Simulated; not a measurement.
## AlCu3: how the energy converges with the cutoff

AlCu3, Pmmn, a = 4.173 Å, b = 5.107 Å, c = 4.512 Å. The structure is a Materials Project entry; whether it is the stable form wasn't checked. The program: PBE, PAW, cutoff varied, Γ-centred 8×8×8 mesh on 8 atoms, Gaussian smearing 0.10 eV; no spin polarisation. Single points at one geometry, the cutoff alone changed; ΔE is the energy at zero smearing over the run at 850 eV (runs within 0.3 meV/atom of it are left out). The runs up to 380 eV lie under the cutoff recommended for these PAW datasets.

```
cutoff (eV)  ΔE (meV/atom)
        150       67224.22
        200       11569.04
        250        1973.08
        300         218.84
        350              ?
        380           4.27
        420           2.60
        460           1.46
        520           0.41
```

Q: Assume ΔE falls exponentially with the cutoff, fit y = ln ΔE against x, the cutoff in eV, to the other rows, and predict the missing value.

A: y = 11.116, 9.356, 7.587, 5.388, 1.452, 0.956, 0.378, -0.892. Means x = 335.0, y = 4.4176; Σ(Δx)² = 120000, ΣΔxΔy = -4124; the slope is their ratio. y = 15.93 − 0.03437 x, a factor of ten per 67 eV. At 350 eV this gives ΔE = 49.43 meV/atom. The run gave 14.43, a ratio of 3.43. Between neighbouring rows the decay runs from a factor of ten per 42 eV to one per 186 eV, so one exponential is only a rough guide.

Time and hardware: 12 of the runs behind this (PBE single point; inputs of 8 atoms) took 18 s to 1.8 min of wall time each (median 41 s), on 2 threads of Intel Xeon at 2.5 GHz (Skylake/Cascade Lake) or Intel Xeon at 2.7 GHz. Launch command: `dft run input.yaml --threads 2 --pin off --max-ram 5120MiB --backend cpu --events-out ev --progress --plain --runs-dir out`. The hosts were shared, so the times are rough. The program was a development build.
